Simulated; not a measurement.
Input and command of a plane-wave DFT calculation:

```yaml
crystal:
  lattice:
    - [2.0331396622, 1.1738337313, 6.370136655]
    - [-2.0331396622, 1.1738337313, 6.370136655]
    - [0.0, -2.3476674626, 6.370136655]
  atoms:
    - { symbol: Al, position: [0.99975888, 0.99975888, 0.99975888] }
    - { symbol: Ga, position: [0.50012895, 0.50012895, 0.50012895] }
    - { symbol: As, position: [0.12484424, 0.12484424, 0.12484424] }
    - { symbol: As, position: [0.62526893, 0.62526893, 0.62526893] }
basis:
  ecutwfc: 420
kpoints:
  mp_grid: { grid: [12, 12, 12] }
hamiltonian:
  xc: pbe
scf:
  occupations: { method: gaussian, width: 0.2 }
output:
  forces: true
  stress: true
  eigenvalues: true
```

```bash
dft run input.yaml --threads 1 --pin off --max-ram 2560MiB --backend cpu --events-out ev --progress --plain --runs-dir out
```

Processor: AMD EPYC (Zen 3), 1 thread, on a host shared with other jobs.

Task: How long does it run, and how much memory does it take?

Result: About 89 s on 1 thread of AMD EPYC (Zen 3) (shared host), peak memory 0.64 GiB. It solves 28 bands at 189 k points (the mesh reduced by the symmetry that the task leaves, which can be less than the crystal's) with about 1773 plane waves, in 7 SCF iterations.
